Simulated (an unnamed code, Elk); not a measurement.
## Density of states of TePb

```
Te Pb
1.0
     4.00229    0.00000    0.00000
     0.00000    4.00229    0.00000
     0.00000    0.00000    4.00229
Te Pb
1 1
Direct
  0.50000 0.50000 0.50000
  0.00000 0.00000 0.00000
```

The cell is the one relaxed in the Materials Project (mp-20943), not relaxed further here; entries there can be hypothetical.

Spin–orbit coupling is left out, though it moves levels of the heavy atoms by tenths of an eV or more.

Theory: Elk 11.2.3 with local patches, DFT, PBE, all-electron APW+lo, Dirac cores, scalar-relativistic bands.

The runs use a Γ-centred 7×7×7 k mesh, Fermi–Dirac smearing of 0.0544 eV, R·Kmax = 8 on the mean sphere radius, lmax = 10, no spin polarisation; the unnamed code's LAPW agrees with Elk's plain run of this crystal in finding no gap (where the two part, Elk's levels and gaps are left out).

Q: Which of the resolved shells contributes most within 0.3 eV of the Fermi level?

A: Te p, with 35 % of all states there; Pb p follows with 17 %.

Q: Tabulate the density of states.

A: States per eV and cell, averaged over 0.4 eV, from -9.8 to 5.9 eV, with energies (bin centres) from the Fermi level; empty bins are left out. The partial columns, the largest 5 alone, are parts inside the muffin-tin spheres by angular momentum, or the part between the spheres (interstitial), summed over atoms of an element.
```
E (eV)  total  interstitial  Te p  Pb p  Pb s  Te s
  -9.7   0.17          0.03  0.00  0.00  0.00  0.13
  -8.9   0.23          0.07  0.01  0.00  0.14  0.01
  -8.5   1.07          0.29  0.04  0.00  0.66  0.07
  -8.1   2.13          0.53  0.05  0.01  1.36  0.17
  -7.7   1.29          0.29  0.02  0.00  0.84  0.13
  -7.4   0.40          0.08  0.00  0.00  0.25  0.06
  -7.0   0.07          0.01  0.00  0.00  0.04  0.02
  -4.3   0.17          0.09  0.05  0.03  0.00  0.00
  -3.9   0.68          0.36  0.20  0.10  0.01  0.00
  -3.5   1.52          0.79  0.47  0.21  0.03  0.01
  -3.1   1.99          1.00  0.63  0.26  0.05  0.02
  -2.7   1.62          0.78  0.53  0.20  0.06  0.02
  -2.3   1.35          0.63  0.47  0.16  0.06  0.02
  -2.0   1.37          0.62  0.52  0.13  0.06  0.02
  -1.6   1.45          0.63  0.59  0.13  0.06  0.02
  -1.2   1.55          0.65  0.69  0.12  0.05  0.01
  -0.8   1.68          0.67  0.81  0.11  0.05  0.01
  -0.4   1.80          0.70  0.90  0.10  0.05  0.01
   0.0   0.81          0.34  0.32  0.11  0.01  0.00
   0.4   0.38          0.19  0.05  0.12  0.00  0.00
   0.7   0.48          0.24  0.05  0.16  0.00  0.00
   1.1   0.86          0.41  0.10  0.29  0.01  0.02
   1.5   1.72          0.79  0.21  0.59  0.01  0.05
   1.9   1.59          0.70  0.23  0.53  0.01  0.05
   2.3   1.25          0.52  0.23  0.42  0.01  0.03
   2.7   1.89          0.76  0.34  0.69  0.01  0.03
   3.1   2.04          0.79  0.32  0.83  0.01  0.02
   3.4   2.13          0.79  0.40  0.84  0.01  0.01
   3.8   1.82          0.66  0.39  0.69  0.01  0.00
   4.2   0.73          0.28  0.16  0.25  0.00  0.00
   4.6   0.25          0.10  0.05  0.08  0.00  0.00
   5.0   0.29          0.17  0.03  0.05  0.00  0.00
   5.4   0.40          0.29  0.01  0.03  0.00  0.00
   5.8   0.53          0.38  0.02  0.03  0.00  0.00
```

Wall-clock times with 2 atoms in the input: unnamed code, 32 s on one thread of Arm Neoverse V2. The unnamed code was a development build.
